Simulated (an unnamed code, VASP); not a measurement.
# Two plane-wave programs on SiC

POSCAR

```
SiC
1.0
    0.0000000000      2.1740000000      2.1740000000
    2.1740000000      0.0000000000      2.1740000000
    2.1740000000      2.1740000000      0.0000000000
Si C
1 1
Direct
    0.0000000000      0.0000000000      0.0000000000
    0.6810027599      0.6810027599      0.8189972401
```

File INCAR.step1:

```
ALGO = Normal
EDIFF = 1E-4
ENCUT = 520
GGA = PE
ISMEAR = 0
LASPH = True
LCHARG = False
LREAL = False
LWAVE = True
NBANDS = 11
NELM = 100
PREC = Accurate
SIGMA = 0.05
```

The input INCAR.step2:

```
ALGO = Normal
EDIFF = 1E-6
ENCUT = 520
ISIF = 2
ISMEAR = 0
ISTART = 1
LASPH = True
LCHARG = True
LELF = True
LMIXTAU = True
LREAL = False
LVHAR = True
LWAVE = False
METAGGA = R2SCAN
NBANDS = 11
NELM = 100
PREC = Accurate
SIGMA = 0.05
```

File KPOINTS:

```
k-points
0
Gamma
  12 12 12
```

Input for the unnamed code:

```yaml
crystal:
  lattice:
    - [0.0, 2.174, 2.174]
    - [2.174, 0.0, 2.174]
    - [2.174, 2.174, 0.0]
  atoms:
    - { symbol: Si, position: [0.0, 0.0, 0.0] }
    - { symbol: C, position: [0.6810027599, 0.6810027599, 0.8189972401] }
basis:
  ecutwfc: 500
kpoints:
  mp_grid: { grid: [12, 12, 12] }
hamiltonian:
  xc: r2scan
scf:
  occupations: { method: gaussian, width: 0.05 }
output:
  forces: true
  stress: true
  eigenvalues: true
```

Change from the starting cell: all C atoms moved -0.300 Å, as atom 2 along Cartesian [0 0 1].

Alike in both runs: task single point; functional r2SCAN; k mesh 12 × 12 × 12; occupations gaussian, width 0.05 eV; no spin polarisation.

|  | VASP | unnamed code |
| --- | --- | --- |
| version | VASP 6.6.1 | unnamed code |
| potentials or method | VASP PAW PBE potentials, release 64 (Si, C) | scalar-relativistic, plane waves, PAW |
| plane-wave cutoff (eV) | 520 | 500 |
| valence electrons in the cell | 8 | 8 |

|  | VASP | unnamed code | unnamed code less VASP |
| --- | --- | --- | --- |
| gap on the k mesh at the Fermi level (eV) | 0.38 | 0.37 | -0.005 |
| least direct gap on the mesh (eV) | 4.38 | 4.37 | -0.014 |
| pressure (GPa) | 11.7 | 12.0 | +0.33 |
| largest component of the traceless stress (GPa) | 20.05 | 20.27 | +0.216 |
| rms of the force components (eV/Å) | 3.070 | 3.077 | +0.0074 |

Atom by atom the forces differ by 0.007 eV/Å (rms over components).

Caveats: the PAW data sets were made with another functional, which shifts forces and pressure a little (VASP).

Run times:

|  | unnamed code | VASP |
| --- | --- | --- |
| wall time | 20 s | not given |
| run on | 1 thread | 1 core |
| processor | Intel Xeon at 2.5 GHz (Skylake/Cascade Lake) | Intel Xeon Platinum 8259CL (Skylake/Cascade Lake) |
| launch command | `dft run input.yaml --threads 1 --pin off --max-ram 2560MiB --backend cpu --events-out ev --progress --plain --runs-dir out` | `mpirun -np 1 vasp_std > vasp.out` |

Each run was timed once on a host shared with other jobs, which can slow it. A time includes anything else that the run computed. The unnamed code was a development build.
